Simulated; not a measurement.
All cells below were computed with PBE (plane-wave PAW, no spin polarisation, atoms fixed as given).

Task: Rank them by pressure, from most stretched to most compressed.
A.
ThOs2 (420 eV, 8×8×8 mesh on the cell that ran, as a rule the primitive one, fermi-dirac 0.1 eV)
```
Os Th
1.0
     0.00000    3.85073    3.85073
     3.85073    0.00000    3.85073
     3.85073    3.85073    0.00000
Os Th
4 2
Direct
  0.62500 0.62500 0.62500
  0.12500 0.62500 0.62500
  0.62500 0.62500 0.12500
  0.62500 0.12500 0.62500
  0.00000 0.00000 0.00000
  0.25000 0.25000 0.25000
```
B.
LuHg (420 eV, 9×9×9 mesh on the cell that ran, as a rule the primitive one, fermi-dirac 0.1 eV)
```
Lu Hg
1.0
     3.83758    0.00000    0.00000
     0.00000    3.83758    0.00000
     0.00000    0.00000    3.83758
Lu Hg
1 1
Direct
  0.00000 0.00000 0.00000
  0.50000 0.50000 0.50000
```
C.
LuBrO (420 eV, 7×7×4 mesh on the cell that ran, as a rule the primitive one, cold 0.1314 eV)
Space group P4/nmm:1 (No. 129). a = 3.938 Å, b = 3.938 Å, c = 7.229 Å, α = 90.00°, β = 90.00°, γ = 90.00°
```csv
atom,site,symmetry,x,y,z
Lu,2c,4mm,0.5000,0.0000,0.1576
O,2a,-4m2,0.0000,0.0000,0.0000
Br,2c,4mm,0.5000,0.0000,0.6409
```

Result: B (-7.2 GPa), C (-3.7 GPa), A (1.9 GPa).

Origins: LuHg, a known structure type with other elements, at an estimated volume; ThOs2, a database entry at a rescaled volume; LuBrO, a known structure type with other elements, at an estimated volume.

Time and hardware: 3 timed runs behind this (inputs of 2 to 6 atoms) took 11 to 55 s of wall time each, on one thread (processor not recorded). The program was a development build.
